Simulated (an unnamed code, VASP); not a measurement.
This is a calculation of LaH3 for the unnamed code.

File input.yaml:

```yaml
crystal:
  lattice:
    - [0.0, 2.8049334941, 2.8049334941]
    - [2.8049334941, 0.0, 2.8049334941]
    - [2.8049334941, 2.8049334941, 0.0]
  atoms:
    - { symbol: La, position: [0.0, 0.0, 0.0] }
    - { symbol: H, position: [0.25, 0.25, 0.25] }
    - { symbol: H, position: [0.75, 0.75, 0.75] }
    - { symbol: H, position: [0.5, 0.5, 0.5] }
hamiltonian:
  xc: pbe
  pseudopotentials: { kind: paw }
kpoints:
  mp_grid: { grid: [8, 8, 8] }
scf:
  occupations: { method: fermi_dirac, width: 0.05 }
output:
  forces: true
  stress: true
  eigenvalues: true
```

Potentials or basis: unnamed-code PAW.

The run is started by

```console
$ dft run input.yaml --threads 2 --pin off --max-ram 5120MiB --backend cpu --events-out ev --progress --plain --runs-dir out
```

Q: Set up the same calculation for VASP 6.6.1. Potentials there: VASP PAW PBE potentials, release 64 (La, H).

A: As run (the cutoff follows the program's own potentials):

INCAR

```
SYSTEM = LaH3
PREC = Accurate ; ENCUT = 520
EDIFF = 1E-7 ; ISMEAR = -1
SIGMA = 0.05 ; LREAL = .FALSE.
LASPH = .TRUE. ; NELM = 100
ALGO = Normal ; ISIF = 2
LWAVE = .FALSE. ; LCHARG = .FALSE.
GGA = PE ; NBANDS = 15
```

Contents of KPOINTS:

```
regular mesh
0
G
  8 8 8
  0 0 0
```

Contents of POSCAR:

```
LaH3
1.0
    0.0000000000      2.8049334941      2.8049334941
    2.8049334941      0.0000000000      2.8049334941
    2.8049334941      2.8049334941      0.0000000000
La H
1 3
Direct
    0.0000000000      0.0000000000      0.0000000000
    0.2500000000      0.2500000000      0.2500000000
    0.7500000000      0.7500000000      0.7500000000
    0.5000000000      0.5000000000      0.5000000000
```

Potentials or basis: VASP PAW PBE potentials, release 64 (La, H).

Run with:

```bash
$ cat potpaw_PBE.64/La/POTCAR potpaw_PBE.64/H/POTCAR > POTCAR
$ mpirun -np 1 vasp_std > vasp.out
```

Both were run:

|  | VASP | unnamed code | unnamed code less VASP |
| --- | --- | --- | --- |
| gap on the k mesh at the Fermi level (eV) | none | none | - |
| pressure (GPa) | -1.9 | -1.7 | +0.24 |

A gap of «none» marks a metal or a gap that the smearing closes.

Spin-orbit coupling is left out, which matters for the levels of La.

Run times:

- unnamed code: 0.73 s of wall time on 2 threads of an Arm Neoverse V1, started by `dft run input.yaml --threads 2 --pin off --max-ram 5120MiB --backend cpu --events-out ev --progress --plain --runs-dir out`.

Each run was timed once on a host shared with other jobs, which can slow it. A run may also have computed things that aren't shown. The unnamed code was a development build. These times show the scale of the cost.
